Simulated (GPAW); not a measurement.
Crystal: InAs.

```
CELL_PARAMETERS angstrom
0.00000 3.01800 3.01800
3.01800 0.00000 3.01800
3.01800 3.01800 0.00000
ATOMIC_POSITIONS crystal
In 0.00000 0.00000 0.00000
As 0.75000 0.75000 0.75000
```

```yaml
Program: GPAW 26.7.0
Task: relaxation of cell and atoms
Functional: PBE
Potentials_or_basis: GPAW PAW data sets (gpaw-data 1.2.1)
Cutoff: 600 eV
Basis: pw
k_mesh: 6 × 6 × 6
Occupations: fermi-dirac, width 0.05 eV
Spin: no spin polarisation
```

At the start: pressure 4.1 GPa; volume 27.49 Å³/atom.

Question: How do energy, volume and symmetry change on relaxing?

Answer: Over 4 steps the energy falls by 24.5 meV/atom and the volume is 29.48 Å³/atom (+7.3 %); space group F-43m (No. 216, to 0.05 Å).

Step by step:
```csv
step,energy change (eV),largest force (eV/Å),pressure (GPa),volume (Å³)
1,0.0000,0.0000,4.11,54.98
2,-0.0190,0.0000,3.12,55.81
3,-0.0486,0.0000,0.24,58.70
4,-0.0489,0.0000,0.02,58.97
```

Final structure:
```yaml
crystal:
  lattice:
    - [0.00000, 3.08934, 3.08934]
    - [3.08934, 0.00000, 3.08934]
    - [3.08934, 3.08934, 0.00000]
  atoms:
    - { symbol: In, position: [0.00000, 0.00000, 0.00000] }
    - { symbol: As, position: [0.75000, 0.75000, 0.75000] }
```

Caveat: the real-space grid changes only in steps as the cell moves.

The PBE cell relaxation behind this (2 atoms in its input) took 29 s of wall time on one thread of Arm Neoverse V2. The host was shared with other jobs, which can slow a run.
